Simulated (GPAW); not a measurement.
# TiNi (Pm-3m) in GPAW: a series of runs

Aim: see how the results for TiNi move with the level of theory and the settings. Levels: RPBE+D4, revPBE+D3(BJ), revPBE+D4, BLYP+D3(BJ), PBE. Tasks: relaxation of cell and atoms, single point.

Everything below comes from runs of GPAW 26.7.0. Logs are shortened: lines on timing, memory, paths and dates and some standing lists are left out, and cuts for length are marked. The log counts tension as positive stress, the text compression.

## Step 1: Starting point

It takes space group Pm-3m (No. 221, cubic). The conventional cell has a = 2.988 Å, b = 2.988 Å, c = 2.988 Å, α = 90.00°, β = 90.00°, γ = 90.00°. Around Ni (site symmetry m-3m) lie 8 Ti at 2.59 Å. Around Ti (site symmetry m-3m) lie 8 Ni at 2.59 Å.

The cell comes from a database or a generator and needn't be the stable form of this composition.

## Step 2: Relaxation of cell and atoms, RPBE+D4, collinear spin, ferromagnetic start

run.py reads:

```python
from ase import Atoms
from ase.calculators.mixing import SumCalculator
from ase.filters import FrechetCellFilter
from ase.io import write
from ase.optimize import LBFGS
from dftd4.ase import DFTD4
from gpaw import GPAW, PW

atoms = Atoms(['Ni', 'Ti'],
              cell=[[2.98806613, 0.0, 0.0],
                    [0.0, 2.98806613, 0.0],
                    [0.0, 0.0, 2.98806613]],
              scaled_positions=[[0.0, 0.0, 0.0],
                                [0.5, 0.5, 0.5]],
              pbc=True)
atoms.set_initial_magnetic_moments([1.0, 1.0])

calc = GPAW(mode=PW(600),
            xc='RPBE',
            kpts={'size': (9, 9, 9), 'gamma': True},
            occupations={'name': 'fermi-dirac', 'width': 0.05},
            nbands=27,
            convergence={'density': 1e-05, 'forces': 0.0001},
            maxiter=150,
            txt='gpaw.txt')
atoms.calc = SumCalculator([calc, DFTD4(method='rpbe')])
opt = LBFGS(FrechetCellFilter(atoms), trajectory='relax.traj', logfile='-')
done = opt.run(fmax=0.02, steps=40)
calc.write('gs.gpw')
write('result.traj', atoms)
print('Converged:', done)
print('Cell:', atoms.cell.cellpar().round(4))
print('Volume:', round(atoms.get_volume(), 4))
print(atoms.get_scaled_positions().round(5))
```

Potentials or basis: the program's PAW data sets (release 1.2.1) made for this functional, pw.

Started as:

```sh
OMP_NUM_THREADS=1 python run.py
```

gpaw.txt:

```text
__  _  _
 | _ |_)|_||  |
 |__||  | ||/\| - 26.7.0

Input parameters:
  mode=PW(ecut=600.0),
  convergence={'density': 1e-05, 'forces': 0.0001},
  kpts=MonkhorstPack(size=(9, 9, 9), gamma=True),
  maxiter=150,
  nbands=27,
  occupations=Occupations(name='fermi-dirac', width=0.05),
  xc=XC(name='RPBE')

Diagonalizing LCAO Hamiltonian
Converting LCAO to pw mode
   .------.
  /|      |
 * |      |
 | |  Ti  |
 | .------.
 |/      /
 Ni-----*

Atoms  # Å, Bohr magnetons
|   | symbol |        x |        y |        z |    initial magnetic moments |
|---|--------|----------|----------|----------|-----------------------------|
| 0 |     Ni | 0.000000 | 0.000000 | 0.000000 | ( 0.0000,  0.0000,  1.0000) |
| 1 |     Ti | 1.494033 | 1.494033 | 1.494033 | ( 0.0000,  0.0000,  1.0000) |

Unit cell  # Å
| periodic |        x |        y |        z |  lengths |    angles |
|----------|----------|----------|----------|----------|-----------|
|      yes | 2.988066 | 0.000000 | 0.000000 | 2.988066 | 90.000000 |
|      yes | 0.000000 | 2.988066 | 0.000000 | 2.988066 | 90.000000 |
|      yes | 0.000000 | 0.000000 | 2.988066 | 2.988066 | 90.000000 |

Number of symmetries: 48
Symmetry operations  # r_c * U_cc + t_c -> r_c
|    | kind |            matrix            |
|----|------|------------------------------|
|  0 |  E   |  1, 0, 0,  0, 1, 0,  0, 0, 1 |
|  1 |  σ   |  1, 0, 0,  0, 1, 0,  0, 0,-1 |
|  2 |  σ   |  1, 0, 0,  0, 0, 1,  0, 1, 0 |
|  3 |  C4  |  1, 0, 0,  0, 0, 1,  0,-1, 0 |
|  4 |  C4  |  1, 0, 0,  0, 0,-1,  0, 1, 0 |
|  5 |  σ   |  1, 0, 0,  0, 0,-1,  0,-1, 0 |
|  6 |  σ   |  1, 0, 0,  0,-1, 0,  0, 0, 1 |
|  7 |  C2  |  1, 0, 0,  0,-1, 0,  0, 0,-1 |
|  8 |  σ   |  0, 1, 0,  1, 0, 0,  0, 0, 1 |
|  9 |  C2  |  0, 1, 0,  1, 0, 0,  0, 0,-1 |
| 10 |  C3  |  0, 1, 0,  0, 0, 1,  1, 0, 0 |
| 11 |  S6  |  0, 1, 0,  0, 0, 1, -1, 0, 0 |
| 12 |  S6  |  0, 1, 0,  0, 0,-1,  1, 0, 0 |
| 13 |  C3  |  0, 1, 0,  0, 0,-1, -1, 0, 0 |
| 14 |  C4  |  0, 1, 0, -1, 0, 0,  0, 0, 1 |
| 15 |  S4  |  0, 1, 0, -1, 0, 0,  0, 0,-1 |
| 16 |  C3  |  0, 0, 1,  1, 0, 0,  0, 1, 0 |
| 17 |  S6  |  0, 0, 1,  1, 0, 0,  0,-1, 0 |
| 18 |  σ   |  0, 0, 1,  0, 1, 0,  1, 0, 0 |
| 19 |  C4  |  0, 0, 1,  0, 1, 0, -1, 0, 0 |
| 20 |  C2  |  0, 0, 1,  0,-1, 0,  1, 0, 0 |
| 21 |  S4  |  0, 0, 1,  0,-1, 0, -1, 0, 0 |
| 22 |  S6  |  0, 0, 1, -1, 0, 0,  0, 1, 0 |
| 23 |  C3  |  0, 0, 1, -1, 0, 0,  0,-1, 0 |
| 24 |  S6  |  0, 0,-1,  1, 0, 0,  0, 1, 0 |
| 25 |  C3  |  0, 0,-1,  1, 0, 0,  0,-1, 0 |
| 26 |  C4  |  0, 0,-1,  0, 1, 0,  1, 0, 0 |
| 27 |  σ   |  0, 0,-1,  0, 1, 0, -1, 0, 0 |
| 28 |  S4  |  0, 0,-1,  0,-1, 0,  1, 0, 0 |
| 29 |  C2  |  0, 0,-1,  0,-1, 0, -1, 0, 0 |
| 30 |  C3  |  0, 0,-1, -1, 0, 0,  0, 1, 0 |
| 31 |  S6  |  0, 0,-1, -1, 0, 0,  0,-1, 0 |
| 32 |  C4  |  0,-1, 0,  1, 0, 0,  0, 0, 1 |
| 33 |  S4  |  0,-1, 0,  1, 0, 0,  0, 0,-1 |
[... 200 lines left out ...]
|        ... |               |           |               |           |
|          5 |       -23.803 |     1.000 |       -23.803 |     1.000 |
|          6 |       -23.803 |     1.000 |       -23.803 |     1.000 |
|          7 |         1.649 |     1.000 |         1.649 |     1.000 |
|          8 |         5.601 |     1.000 |         5.601 |     1.000 |
|          9 |         5.601 |     1.000 |         5.601 |     1.000 |
|         10 |         7.534 |     1.000 |         7.534 |     1.000 |
[... 8 lines left out ...]
|         19 |        18.161 |     0.000 |        18.161 |     0.000 |
|         20 |        18.161 |     0.000 |        18.161 |     0.000 |
|        ... |               |           |               |           |
|         26 |        30.573 |     0.000 |        30.573 |     0.000 |

No gap
No difference between direct/indirect transitions

Stress tensor  # eV/Ang^3
|         x |         y |         z |
|-----------|-----------|-----------|
| -0.052966 |  0.000000 |  0.000000 |
|  0.000000 | -0.052966 |  0.000000 |
|  0.000000 |  0.000000 | -0.052966 |

Forces  # eV/Ang
|        x |        y |        z |
|----------|----------|----------|
| -0.00000 | -0.00000 | -0.00000 |  # Ni   0
|  0.00000 |  0.00000 |  0.00000 |  # Ti   1

Interpolating wave functions to new cell

            Ti

       Ni

Atoms  # Å, Bohr magnetons
|   | symbol |        x |        y |         z |    initial magnetic moments |
|---|--------|----------|----------|-----------|-----------------------------|
| 0 |     Ni | 0.000000 | 0.000000 | -0.000000 | ( 0.0000,  0.0000, -0.0000) |
| 1 |     Ti | 1.495593 | 1.495593 |  1.495593 | ( 0.0000,  0.0000, -0.0000) |

Unit cell  # Å
| periodic |        x |        y |        z |  lengths |    angles |
|----------|----------|----------|----------|----------|-----------|
|      yes | 2.991187 | 0.000000 | 0.000000 | 2.991187 | 90.000000 |
|      yes | 0.000000 | 2.991187 | 0.000000 | 2.991187 | 90.000000 |
|      yes | 0.000000 | 0.000000 | 2.991187 | 2.991187 | 90.000000 |

Number of symmetries: 48
Symmetry operations  # r_c * U_cc + t_c -> r_c
|    | kind |            matrix            |
|----|------|------------------------------|
|  0 |  E   |  1, 0, 0,  0, 1, 0,  0, 0, 1 |
|  1 |  σ   |  1, 0, 0,  0, 1, 0,  0, 0,-1 |
|  2 |  σ   |  1, 0, 0,  0, 0, 1,  0, 1, 0 |
|  3 |  C4  |  1, 0, 0,  0, 0, 1,  0,-1, 0 |
|  4 |  C4  |  1, 0, 0,  0, 0,-1,  0, 1, 0 |
|  5 |  σ   |  1, 0, 0,  0, 0,-1,  0,-1, 0 |
|  6 |  σ   |  1, 0, 0,  0,-1, 0,  0, 0, 1 |
|  7 |  C2  |  1, 0, 0,  0,-1, 0,  0, 0,-1 |
|  8 |  σ   |  0, 1, 0,  1, 0, 0,  0, 0, 1 |
|  9 |  C2  |  0, 1, 0,  1, 0, 0,  0, 0,-1 |
| 10 |  C3  |  0, 1, 0,  0, 0, 1,  1, 0, 0 |
| 11 |  S6  |  0, 1, 0,  0, 0, 1, -1, 0, 0 |
| 12 |  S6  |  0, 1, 0,  0, 0,-1,  1, 0, 0 |
| 13 |  C3  |  0, 1, 0,  0, 0,-1, -1, 0, 0 |
| 14 |  C4  |  0, 1, 0, -1, 0, 0,  0, 0, 1 |
| 15 |  S4  |  0, 1, 0, -1, 0, 0,  0, 0,-1 |
| 16 |  C3  |  0, 0, 1,  1, 0, 0,  0, 1, 0 |
| 17 |  S6  |  0, 0, 1,  1, 0, 0,  0,-1, 0 |
| 18 |  σ   |  0, 0, 1,  0, 1, 0,  1, 0, 0 |
| 19 |  C4  |  0, 0, 1,  0, 1, 0, -1, 0, 0 |
| 20 |  C2  |  0, 0, 1,  0,-1, 0,  1, 0, 0 |
| 21 |  S4  |  0, 0, 1,  0,-1, 0, -1, 0, 0 |
| 22 |  S6  |  0, 0, 1, -1, 0, 0,  0, 1, 0 |
| 23 |  C3  |  0, 0, 1, -1, 0, 0,  0,-1, 0 |
| 24 |  S6  |  0, 0,-1,  1, 0, 0,  0, 1, 0 |
| 25 |  C3  |  0, 0,-1,  1, 0, 0,  0,-1, 0 |
| 26 |  C4  |  0, 0,-1,  0, 1, 0,  1, 0, 0 |
| 27 |  σ   |  0, 0,-1,  0, 1, 0, -1, 0, 0 |
| 28 |  S4  |  0, 0,-1,  0,-1, 0,  1, 0, 0 |
| 29 |  C2  |  0, 0,-1,  0,-1, 0, -1, 0, 0 |
| 30 |  C3  |  0, 0,-1, -1, 0, 0,  0, 1, 0 |
| 31 |  S6  |  0, 0,-1, -1, 0, 0,  0,-1, 0 |
| 32 |  C4  |  0,-1, 0,  1, 0, 0,  0, 0, 1 |
| 33 |  S4  |  0,-1, 0,  1, 0, 0,  0, 0,-1 |
[... 194 lines left out ...]
|        ... |               |           |               |           |
|          5 |       -23.849 |     1.000 |       -23.849 |     1.000 |
|          6 |       -23.849 |     1.000 |       -23.849 |     1.000 |
|          7 |         1.623 |     1.000 |         1.623 |     1.000 |
|          8 |         5.579 |     1.000 |         5.579 |     1.000 |
|          9 |         5.579 |     1.000 |         5.579 |     1.000 |
|         10 |         7.502 |     1.000 |         7.502 |     1.000 |
[... 8 lines left out ...]
|         19 |        18.100 |     0.000 |        18.100 |     0.000 |
|         20 |        18.100 |     0.000 |        18.100 |     0.000 |
|        ... |               |           |               |           |
|         26 |        30.507 |     0.000 |        30.507 |     0.000 |

No gap
No difference between direct/indirect transitions

Stress tensor  # eV/Ang^3
|         x |         y |         z |
|-----------|-----------|-----------|
| -0.049329 | -0.000000 |  0.000000 |
| -0.000000 | -0.049329 |  0.000000 |
|  0.000000 |  0.000000 | -0.049329 |

Forces  # eV/Ang
|        x |        y |        z |
|----------|----------|----------|
|  0.00000 |  0.00000 |  0.00000 |  # Ni   0
| -0.00000 | -0.00000 | -0.00000 |  # Ti   1

Interpolating wave functions to new cell

            Ti

       Ni

Atoms  # Å, Bohr magnetons
|   | symbol |         x |         y |         z |    initial magnetic moments |
|---|--------|-----------|-----------|-----------|-----------------------------|
| 0 |     Ni | -0.000000 | -0.000000 | -0.000000 | ( 0.0000,  0.0000, -0.0000) |
| 1 |     Ti |  1.499334 |  1.499334 |  1.499334 | ( 0.0000,  0.0000, -0.0000) |

Unit cell  # Å
| periodic |         x |         y |        z |  lengths |    angles |
|----------|-----------|-----------|----------|----------|-----------|
|      yes |  2.998668 | -0.000000 | 0.000000 | 2.998668 | 90.000000 |
|      yes | -0.000000 |  2.998668 | 0.000000 | 2.998668 | 90.000000 |
|      yes |  0.000000 |  0.000000 | 2.998668 | 2.998668 | 90.000000 |

Number of symmetries: 48
Symmetry operations  # r_c * U_cc + t_c -> r_c
|    | kind |            matrix            |
|----|------|------------------------------|
|  0 |  E   |  1, 0, 0,  0, 1, 0,  0, 0, 1 |
|  1 |  σ   |  1, 0, 0,  0, 1, 0,  0, 0,-1 |
|  2 |  σ   |  1, 0, 0,  0, 0, 1,  0, 1, 0 |
|  3 |  C4  |  1, 0, 0,  0, 0, 1,  0,-1, 0 |
|  4 |  C4  |  1, 0, 0,  0, 0,-1,  0, 1, 0 |
|  5 |  σ   |  1, 0, 0,  0, 0,-1,  0,-1, 0 |
|  6 |  σ   |  1, 0, 0,  0,-1, 0,  0, 0, 1 |
|  7 |  C2  |  1, 0, 0,  0,-1, 0,  0, 0,-1 |
|  8 |  σ   |  0, 1, 0,  1, 0, 0,  0, 0, 1 |
|  9 |  C2  |  0, 1, 0,  1, 0, 0,  0, 0,-1 |
| 10 |  C3  |  0, 1, 0,  0, 0, 1,  1, 0, 0 |
| 11 |  S6  |  0, 1, 0,  0, 0, 1, -1, 0, 0 |
| 12 |  S6  |  0, 1, 0,  0, 0,-1,  1, 0, 0 |
| 13 |  C3  |  0, 1, 0,  0, 0,-1, -1, 0, 0 |
| 14 |  C4  |  0, 1, 0, -1, 0, 0,  0, 0, 1 |
| 15 |  S4  |  0, 1, 0, -1, 0, 0,  0, 0,-1 |
| 16 |  C3  |  0, 0, 1,  1, 0, 0,  0, 1, 0 |
| 17 |  S6  |  0, 0, 1,  1, 0, 0,  0,-1, 0 |
| 18 |  σ   |  0, 0, 1,  0, 1, 0,  1, 0, 0 |
| 19 |  C4  |  0, 0, 1,  0, 1, 0, -1, 0, 0 |
| 20 |  C2  |  0, 0, 1,  0,-1, 0,  1, 0, 0 |
| 21 |  S4  |  0, 0, 1,  0,-1, 0, -1, 0, 0 |
| 22 |  S6  |  0, 0, 1, -1, 0, 0,  0, 1, 0 |
| 23 |  C3  |  0, 0, 1, -1, 0, 0,  0,-1, 0 |
| 24 |  S6  |  0, 0,-1,  1, 0, 0,  0, 1, 0 |
| 25 |  C3  |  0, 0,-1,  1, 0, 0,  0,-1, 0 |
| 26 |  C4  |  0, 0,-1,  0, 1, 0,  1, 0, 0 |
| 27 |  σ   |  0, 0,-1,  0, 1, 0, -1, 0, 0 |
| 28 |  S4  |  0, 0,-1,  0,-1, 0,  1, 0, 0 |
| 29 |  C2  |  0, 0,-1,  0,-1, 0, -1, 0, 0 |
| 30 |  C3  |  0, 0,-1, -1, 0, 0,  0, 1, 0 |
| 31 |  S6  |  0, 0,-1, -1, 0, 0,  0,-1, 0 |
| 32 |  C4  |  0,-1, 0,  1, 0, 0,  0, 0, 1 |
| 33 |  S4  |  0,-1, 0,  1, 0, 0,  0, 0,-1 |
[... 194 lines left out ...]
|        ... |               |           |               |           |
|          5 |       -23.960 |     1.000 |       -23.960 |     1.000 |
|          6 |       -23.960 |     1.000 |       -23.960 |     1.000 |
|          7 |         1.562 |     1.000 |         1.562 |     1.000 |
|          8 |         5.525 |     1.000 |         5.525 |     1.000 |
|          9 |         5.525 |     1.000 |         5.525 |     1.000 |
|         10 |         7.426 |     1.000 |         7.426 |     1.000 |
[... 8 lines left out ...]
|         19 |        17.955 |     0.000 |        17.955 |     0.000 |
|         20 |        17.955 |     0.000 |        17.955 |     0.000 |
|        ... |               |           |               |           |
|         26 |        30.349 |     0.000 |        30.349 |     0.000 |

No gap
No difference between direct/indirect transitions

Stress tensor  # eV/Ang^3
|         x |         y |         z |
|-----------|-----------|-----------|
| -0.040821 |  0.000000 |  0.000000 |
|  0.000000 | -0.040821 |  0.000000 |
|  0.000000 |  0.000000 | -0.040821 |

Forces  # eV/Ang
|       x |        y |       z |
|---------|----------|---------|
| 0.00000 | -0.00000 | 0.00000 |  # Ni   0
| 0.00000 |  0.00000 | 0.00000 |  # Ti   1

# Writing to gs.gpw (mode='')
```

Run time: 2.3 min. Hardware: 1 thread of Arm Neoverse V1, shared host; peak memory 0.24 GiB.

Results:

- Free energy: -14.9509 eV
- Relaxed volume: 13.48 Å³/atom
- Relaxed cell: a = 2.999 Å, b = 2.999 Å, c = 2.999 Å, α = 90.00°, β = 90.00°, γ = 90.00°
- Space group after relaxing (to 0.05 Å): Pm-3m (No. 221)
- Energy gained by relaxing: 1.3 meV/atom
- Ionic steps: 3
- Pressure after relaxing: 0.0 GPa
- Band gap on the k mesh: none (metal or under the smearing width)
- Net moment: 0.00 μB per cell
- Dispersion energy per atom: -0.591 eV

Step by step:
| step | energy change (eV) | largest force (eV/Å) | pressure (GPa) | volume (Å³) |
| --- | --- | --- | --- | --- |
| 1 | 0.0000 | 0.0000 | 1.76 | 26.68 |
| 2 | -0.0011 | 0.0000 | 1.23 | 26.76 |
| 3 | -0.0026 | 0.0000 | 0.02 | 26.96 |

Final structure:
```
Ni Ti
1.0
     2.99867    0.00000    0.00000
     0.00000    2.99867    0.00000
     0.00000    0.00000    2.99867
Ni Ti
1 1
Direct
  0.00000 0.00000 0.00000
  0.50000 0.50000 0.50000
```

Caveat: each step starts from the last one's moments, so a moment once lost doesn't come back; the stock nickel data set gives pressures a few GPa off other programs; the real-space grid changes only in steps as the cell moves; pairwise dispersion overbinds metals, which lowers pressure and volume.

[end of part 1 of 3]
